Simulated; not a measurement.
## YAu across functionals

```yaml
crystal:
  lattice:
    - [3.55900, 0.00000, 0.00000]
    - [0.00000, 3.55900, 0.00000]
    - [0.00000, 0.00000, 3.55900]
  atoms:
    - { symbol: Y, position: [0.50000, 0.50000, 0.50000] }
    - { symbol: Au, position: [0.00000, 0.00000, 0.00000] }
```

Atoms are numbered in the order listed.

The cell is COD entry 1510318, as deposited and not checked against the literature; nothing was relaxed.

No spin–orbit coupling, which matters for the heavy atoms here.

One fixed cell is solved with several functionals by full-potential LAPW, scalar-relativistically. A positive pressure means that the functional wants a larger cell.

Settings: a Γ-centred 10×10×10 k mesh, Fermi–Dirac smearing of 0.05 eV, basis error target 1 meV/atom, no spin polarisation.

**Question.** Order the settings by the pressure that they give at this fixed cell, lowest first.
A. PBE
B. LDA
C. r²SCAN
D. PBEsol

**Answer.** B (-3.44 GPa), D (-0.54 GPa), C (2.39 GPa), A (3.81 GPa).

```csv
setting,P (GPa),"lowest level at Γ above −25 eV, from the valence-band top or, without a gap, the Fermi level (eV)"
PBE,3.81,-22.87
LDA,-3.44,-22.75
PBEsol,-0.54,-22.75
r²SCAN,2.39,-23.86
```

Timing: 4 timed runs behind this (inputs of 2 atoms) took 26 to 33 s of wall time each, on one thread of Arm Neoverse V1 (where recorded). Launch command: `dft run input.yaml --threads 1 --pin off --max-ram 2048MiB --backend cpu --events-out ev --progress --plain --runs-dir out`. Some hosts were shared with other jobs. The program was a development build.
